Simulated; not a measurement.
Mg3V2O8: do the settings matter for the field gradients?

This input was run with an electronic-structure code:

```yaml
crystal:
  lattice:
    - [2.9975374441, 1.7306290503, 4.5772824668]
    - [-2.9975374441, 1.7306290503, 4.5772824668]
    - [0.0, -3.4612581005, 4.5772824668]
  atoms:
    - { symbol: Mg, position: [0.5, 0.5, 0.0] }
    - { symbol: Mg, position: [0.0, 0.5, 0.5] }
    - { symbol: Mg, position: [0.5, 0.0, 0.5] }
    - { symbol: V, position: [0.87597283, 0.87597283, 0.87597283] }
    - { symbol: V, position: [0.12402717, 0.12402717, 0.12402717] }
    - { symbol: O, position: [0.23707852, 0.772433, 0.23707852] }
    - { symbol: O, position: [0.74440566, 0.74440566, 0.74440566] }
    - { symbol: O, position: [0.76292148, 0.76292148, 0.227567] }
    - { symbol: O, position: [0.227567, 0.76292148, 0.76292148] }
    - { symbol: O, position: [0.23707852, 0.23707852, 0.772433] }
    - { symbol: O, position: [0.772433, 0.23707852, 0.23707852] }
    - { symbol: O, position: [0.76292148, 0.227567, 0.76292148] }
    - { symbol: O, position: [0.25559434, 0.25559434, 0.25559434] }
kpoints:
  mp_grid: { grid: [5, 5, 5] }
scf:
  occupations: { method: fermi_dirac, width: 0.02 }
  mixing: { algorithm: broyden, beta: 0.05 }
hamiltonian:
  xc: pbe
  pseudopotentials: { kind: paw }
output:
  forces: true
  stress: true
  populations: true
  efg:
    quadrupole_moments_barn: { Mg: 0.1994, V: -0.052, O: -0.02558 }
    contact_densities: true
basis:
  ecutwfc: "350 eV"
```

It converged. Of its output the block on the nuclei alone is shown, without the SCF iterations, energies, forces and stress (one atom of each set):

```
--- PAW observables at the nuclei: V_zz in 10²¹ V/m², potentials from the cell's mean, atoms counted from 1 ---
  atom   1  Mg V_zz =    +1.198660   η = 0.8831   by run symmetry: allowed   C_q = +5.7793 MHz
            electrostatic potential = -1102.892151 V   contact ρ = 7796.062966 e/Å³
  atom   4  V  V_zz =    +0.091222   η = 0.0000   by run symmetry: allowed   C_q = -0.1147 MHz
            electrostatic potential = -2687.297106 V   contact ρ = 66020.688855 e/Å³
  atom   6  O  V_zz =    +2.652550   η = 0.0869   by run symmetry: allowed   C_q = -1.6407 MHz
            electrostatic potential = -622.005649 V   contact ρ = 2158.181280 e/Å³
  atom   7  O  V_zz =    +3.826491   η = 0.0000   by run symmetry: allowed   C_q = -2.3668 MHz
            electrostatic potential = -621.880700 V   contact ρ = 2155.970744 e/Å³
```

(1) Can these gradients be trusted, and how do they compare with a run on standard settings?

## Answers

(1) They agree with the standard run. Against the standard input the change is `scf.mixing.algorithm`: not typed → broyden; `scf.mixing.beta`: not typed → 0.05; `basis.ecutwfc`: not typed → 350 eV. A site carries the number of its first atom; V_zz in 10²¹ V/m².

```tsv
site	V_zz standard	η standard	V_zz here	η here
Mg	1.20	0.89	1.20	0.88
V	0.083	0.00	0.091	0.00
O6	2.70	0.08	2.65	0.09
O7	3.87	0.00	3.83	0.00
```

The largest change of V_zz is on O6, from 2.70 to 2.65. In per cent, |V_zz| changes by 0 on Mg, -2 to -1 on O (all sites that start above 0.5). SCF iterations: 8 and 13. New warnings: cutoff below recommended. In the changed run the cutoff of 350 eV lies below the one recommended for these PAW files, yet the gradients stay close to the reference.

Of two timed runs behind this (inputs of 13 atoms), the shorter took 16 s of wall time and the longer 17 s, on one thread of Arm Neoverse V2. Launch command: `dft run input.yaml --threads 1 --pin off --max-ram 2560MiB --backend cpu --events-out ev --progress --plain --runs-dir out`. The hosts were shared with other jobs. The program was a development build.
